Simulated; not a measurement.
ZnS (Wurtzite-2H): the effect of functional

The system is ZnS (Wurtzite-2H).

```
Zn S
1.0
     3.86115    0.00000    0.00000
    -1.93058    3.34385    0.00000
     0.00000    0.00000    6.31604
Zn S
2 2
Direct
  0.66667 0.33333 0.50000
  0.33333 0.66667 0.00000
  0.66667 0.33333 0.88500
  0.33333 0.66667 0.38500
```

The cell isn't the ideal one: volume scaled by 1.04.

Alike in all runs:

| Item | Value |
| --- | --- |
| Program | unnamed code |
| Task | single point |
| Potentials or basis | all-electron LAPW, scalar-relativistic |
| Basis error allowed | 0.002 eV/atom |
| k mesh | 8 × 8 × 5 |
| Occupations | fermi-dirac, width 0.05 eV |
| Spin | no spin polarisation |

```csv
functional,cutoff,gap on the mesh (eV),pressure (GPa),largest force (eV/Å)
LDA,257 eV (chosen from the basis error),?,?,?
PBEsol,256 eV (chosen from the basis error),1.93,-3.9,0.26
r2SCAN,256 eV (chosen from the basis error),2.63,-2.7,0.27
```

Q: What does the run with functional LDA give?

A: gap on the mesh 1.81 eV; pressure -6.3 GPa; largest force 0.25 eV/Å.

Wall time of the runs with 4 atoms in the input: PBEsol single point, 26 s; LDA single point, 27 s; r2SCAN single point, 36 s. They ran on 2 threads of Intel Xeon Platinum 8375C (Ice Lake). The times give a sense of scale, and aren't a controlled comparison. The hosts were shared, and the program was a development build.
